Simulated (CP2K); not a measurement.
The system is GaAs.

```
As Ga
1.0
     3.99777    0.00000    0.00000
     1.99888    3.46217    0.00000
     1.99888    1.15406    3.26417
As Ga
1 1
Direct
  0.75000 0.75000 0.75000
  0.00000 0.00000 0.00000
```

Base run:

* Program: CP2K 2026.2
* Functional: PBE
* Potentials or basis: POTENTIAL_UZH As GTH-PBE-q5, Ga GTH-PBE-q13; ccGRB-D basis
* Density cutoff: 6123 eV
* k mesh: 8 × 8 × 8
* Occupations: fermi-dirac, width 0.05 eV
* Spin: no spin polarisation

Its results: band gap on the k mesh 0.60 eV, direct; pressure 5.8 GPa.

Problem. The run is repeated on the same cell with these changes: potentials or basis from POTENTIAL_UZH As GTH-PBE-q5, Ga GTH-PBE-q13; ccGRB-D basis to POTENTIAL_UZH As GTH-PBE-q5, Ga GTH-PBE-q13; DZVP-MOLOPT-PBE-GTH basis; basis sets from As ccGRB-D-q5, Ga ccGRB-D-q13 to As DZVP-MOLOPT-PBE-GTH-q5, Ga DZVP-MOLOPT-PBE-GTH-q13. What comes out?

Solution. Band gap on the k mesh 0.48 eV, direct; pressure 4.1 GPa.

Caveats: the basis of atomic orbitals isn't converged, which shifts pressures, moduli and gaps; the run breaks the cell's symmetry a little (some runs).

A k mesh can miss the band edges.

Timing: of two timed runs behind this (inputs of 2 atoms), the shorter needed 15 s of wall time and the longer 33 s, on one thread of Arm Neoverse V1. Launch command: `OMP_NUM_THREADS=1 cp2k.psmp -i gaas_charges.inp -o gaas_charges.out`. The hosts were shared with other jobs.
